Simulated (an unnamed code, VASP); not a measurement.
Given: the input of a run of VASP 6.6.1 on NiSb (Breithauptite).

INCAR

```
ALGO = Fast
EDIFF = 1E-6
ENCUT = 500
GGA = RP
ISIF = 2
ISMEAR = 0
ISPIN = 2
LASPH = True
LCHARG = False
LMAXMIX = 4
LORBIT = 11
LREAL = False
LWAVE = False
MAGMOM = 0 0 1 1
NELM = 150
PREC = Accurate
SIGMA = 0.1
```

KPOINTS

```
k-points
0
Gamma
  8 8 5
```

POSCAR

```
NiSb
1.0
    3.9280000000      0.0000000000      0.0000000000
   -1.9640000000      3.4017477861      0.0000000000
    0.0000000000      0.0000000000      5.1200000000
Sb Ni
2 2
Direct
    0.6666666667      0.3333333333      0.7500000000
    0.3333333333      0.6666666667      0.2500000000
    0.0000000000      0.0000000000      0.5000000000
    0.0000000000      0.0000000000      0.0000000000
```

Potentials or basis: VASP PAW PBE potentials, release 64 (Sb, Ni).

Command:

```console
$ cat potpaw_PBE.64/Sb/POTCAR potpaw_PBE.64/Ni/POTCAR > POTCAR
$ mpirun -np 1 vasp_std > vasp.out
```

Translate it to the unnamed code. Potentials there: unnamed-code PAW.

As run (the cutoff follows the program's own potentials):

The input input.yaml:

```yaml
crystal:
  lattice:
    - [3.928, 0.0, 0.0]
    - [-1.964, 3.4017477861, 0.0]
    - [0.0, 0.0, 5.12]
  atoms:
    - { symbol: Sb, position: [0.6666666667, 0.3333333333, 0.75] }
    - { symbol: Sb, position: [0.3333333333, 0.6666666667, 0.25] }
    - { symbol: Ni, position: [0.0, 0.0, 0.5], spin: 1.0 }
    - { symbol: Ni, position: [0.0, 0.0, 0.0], spin: 1.0 }
hamiltonian:
  xc: rpbe
  pseudopotentials: { kind: paw }
magnetization:
  spin_polarized: true
kpoints:
  mp_grid: { grid: [8, 8, 5] }
scf:
  occupations: { method: gaussian, width: 0.1 }
output:
  forces: true
  stress: true
  eigenvalues: true
```

Potentials or basis: unnamed-code PAW.

The run is started by

```bash
$ dft run input.yaml --threads 1 --pin off --max-ram 3584MiB --backend cpu --events-out ev --progress --plain --runs-dir out
```

Both were run:

|  | VASP | unnamed code | unnamed code less VASP |
| --- | --- | --- | --- |
| gap on the k mesh at the Fermi level (eV) | none | none | - |
| pressure (GPa) | 6.4 | 6.6 | +0.27 |
| largest component of the traceless stress (GPa) | 0.25 | 0.41 | +0.151 |
| net moment per atom (μB) | 0.00 | 0.00 | 0.000 |

A gap of «none» marks a metal or a gap that the smearing closes. The two sets of potentials don't hold the same shells in valence.

Caveats: the PAW data sets were made with another functional, which shifts forces and pressure a little (VASP); the PAW data sets come from PBE, with cores solved anew for the run's functional, which leaves a small shift of forces and pressure (unnamed code); the starting moments weren't kept (unnamed code). Spin-orbit coupling is left out, which matters for the levels of Sb.

Time and hardware:

- unnamed code: 9.4 s of wall time on 1 thread of an Intel Xeon at 2.3 GHz, started by `dft run input.yaml --threads 1 --pin off --max-ram 3584MiB --backend cpu --events-out ev --progress --plain --runs-dir out`.

Each run was timed once on a shared host, so it is rough. A time includes anything else that the run computed. The unnamed code was a development build.
